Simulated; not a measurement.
Take a crystal in which Mg has been replaced by Ca on all its sites, with the cell rescaled by a rough guess (in some cases also distorted within its space group) and nothing relaxed:

```xyz
4
Lattice="3.2399 0.0000 0.0000 0.0000 5.7766 0.0000 0.0000 0.0000 5.5855" Properties=species:S:1:pos:R:3 pbc="T T T"
Ca    0.0000    0.0000    0.3649
Ca    1.6199    2.8883    5.2206
Cd    1.6199    0.0000    3.1853
Cd    0.0000    2.8883    2.4002
```

All numbers below come from DFT PBE, scalar-relativistic, plane waves, PAW.

Plane waves to 420 eV, a k mesh through Γ of 14×8×8 on the computed 4-atom cell and Gaussian smearing (0.10 eV); no spin polarisation.

(1) What pressure does the cell carry?

(2) Is it a metal on this mesh?

(3) What is its energy against the elements in their standard states?

Answers

(1) The pressure is 5.5 GPa (positive in compression), so the cell would expand.

(2) Yes, a band crosses the Fermi level.

(3) +0.036 eV/atom at this unrelaxed geometry, with the elements in the same functional.

Cost: 3 timed runs behind this needed 4 to 63 s of wall time each, on one thread (processor not recorded). Of these: PBE single point, 63 s. Launch command of the longest: `dft run input.yaml --threads 1 --pin off --max-ram 1331MiB --backend cpu --events-out ev --progress --plain --runs-dir out`. The program was a development build.
